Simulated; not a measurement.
# Pd2B under pressure: fit and missing row

Pd2B, Pnnm, a = 4.701 Å, b = 5.081 Å, c = 3.117 Å. The structure is a COD entry; whether it is the stable form wasn't checked. The program: PBEsol, PAW, 420 eV, Γ-centred 8×8×12 mesh on 6 atoms, Gaussian smearing 0.10 eV; no spin polarisation. Cell and atoms are relaxed at each pressure, and no other structure is tried, so the rows at high pressure may lie past a change of phase.

```
V (Å³/atom) P (GPa)
          ?    59.98
     11.080    29.98
     11.642    14.95
     11.965     7.95
     12.229     3.00
     12.409     0.00
     12.606    -3.00
```

**Question.** Take V0 = 12.409 Å³/atom, fit the third-order Birch–Murnaghan form to the other rows, and predict the missing volume.

**Answer.** With the Eulerian strain f = ½[(V0/V)^(2/3) − 1] and y = P/[3f(1 + 2f)^(5/2)], the form is the line y = B0 + 1.5 B0 (B0′ − 4) f. Rows (f, y): 0.03922, 211.0; 0.02173, 206.2; 0.01229, 202.9; 0.00489, 199.6; -0.00522, 196.7. Means f = 0.01458, y = 203.28; Σ(Δf)² = 0.001149, ΣΔfΔy = 0.3779; the slope is their ratio. y = 198.5 + 328.8 f GPa, so B0 = 198.5 GPa and B0′ = 4 + 2 × (328.8)/(3 × 198.5) = 5.10. P = 59.98 GPa is met at f = 0.06643 (y = 220.34), so V = V0 (1 + 2f)^(−3/2) = 10.291 Å³/atom. The run gave 10.267 Å³/atom, so the fit is 0.024 Å³/atom too high, 1 % of the span of the series, against an rms of 0.001 Å³/atom on the fitted rows. The row lies outside the fitted range. The points of y bend away from a line: a fourth-order term fitted to them gives P = 60.38 GPa at this row's volume (the line 61.12, the run 59.98).

Timing: 7 of the runs behind this (inputs of 6 atoms) took 2 to 2.8 min of wall time each (median 2.1 min), on one thread of Arm Neoverse V2. Of these: PBEsol cell relaxation, 2.8 min. Launch command: `dft run input.yaml --threads 1 --pin off --max-ram 2560MiB --backend cpu --events-out ev --progress --plain --runs-dir out`. The hosts were shared, and the program was a development build.
